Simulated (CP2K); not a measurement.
# HfO2 in CP2K: the effect of Hubbard term

The system is HfO2.

```xyz
3
Lattice="3.6169 0.0000 0.0000 1.8084 3.1323 0.0000 1.8084 1.0441 2.9531" Properties=species:S:1:pos:R:3 pbc="T T T"
Hf    0.0000    0.0000    0.0000
O     5.4253    3.1323    2.2149
O     1.8084    1.0441    0.7383
```

Measurements of this composition are mostly on another form, of space group No. 14.

Alike in all runs:

```yaml
Program: CP2K 2026.2
Task: projected density of states
Functional: PBE
Potentials_or_basis: GTH_POTENTIALS Hf GTH-PBE-q12, O GTH-PBE-q6; DZVP-MOLOPT-SR-GTH basis
Density_cutoff: 8163 eV
k_mesh: 7 × 7 × 7
Occupations: fermi-dirac, width 0.05 eV
Spin: no spin polarisation
SCF_solver: diagonalisation with k points
Quickstep_method: GPW
EPS_DEFAULT: 1.0E-10
EPS_SCF: 1.0E-6
MAX_SCF: 100
SCF_GUESS: ATOMIC
k_points_reduced_by_the_point_group: yes
Mesh_centred_on_Gamma: yes
```

```tsv
Hubbard term	gap on the mesh (eV)
none	?
Hf d U = 2.0 eV	4.52
Hf d U = 4.0 eV	5.07
Hf d U = 6.0 eV	5.53
Hf d U = 8.0 eV	5.53
```

**Question.** What does the run with Hubbard term none give?

**Answer.** gap on the mesh 3.97 eV.

Worked out: A parabola through the other rows of the gap on the mesh, of slope 0.518 eV per eV there, extrapolates to 3.60 eV, against the run's 3.97.

Caveats: spin-orbit coupling is left out, which moves the levels of the heavy elements; an odd mesh through Γ misses points on the zone boundary, where band edges often lie; the basis of atomic orbitals isn't converged, which shifts pressures, moduli and gaps; this program's U acts on Mulliken populations of all basis functions of the shell, so it isn't the U of plane-wave codes (some runs); energies scatter by some meV and the pressure isn't listed (some runs); the run breaks the cell's symmetry a little (some runs).

Cost: 5 timed runs behind this (inputs of 3 atoms) took 62 to 64 s of wall time each (median 64 s), on one thread of Arm Neoverse V1. Launch command: `OMP_NUM_THREADS=1 cp2k.psmp -i hfo2_pdos.inp -o hfo2_pdos.out`. The hosts were shared with other jobs, which can slow a run.
